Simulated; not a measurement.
# Ge: the effect of functional

Crystal: Ge.

```xyz
1
Lattice="1.3878 -2.5831 0.0000 1.3878 2.5831 0.0000 0.0000 0.0000 2.6801" Properties=species:S:1:pos:R:3 pbc="T T T"
Ge    1.3878    0.0000    0.0000
```

This isn't the form of Ge at room conditions, which is diamond.

The cell isn't the ideal one: volume scaled by 0.98.

Alike in all runs:

```yaml
Program: an electronic-structure code
Task: single point
Potentials_or_basis: all-electron LAPW, scalar-relativistic
Basis_error_allowed: 0.001 eV/atom
k_mesh: 11 × 11 × 10
Occupations: fermi-dirac, width 0.05 eV
Spin: no spin polarisation
```

```csv
functional,cutoff,pressure (GPa)
LDA,252 eV (chosen from the basis error),-4.5
PBEsol,251 eV (chosen from the basis error),-2.8
r2SCAN,251 eV (chosen from the basis error),?
```

Problem. What does the run with functional r2SCAN give?

Solution. Pressure -1.8 GPa.

Time and hardware: 3 timed runs behind this took 12 to 21 s of wall time each, on one thread of Arm Neoverse N1 or Arm Neoverse V2. The hosts were shared, so the times are rough. The program was a development build.
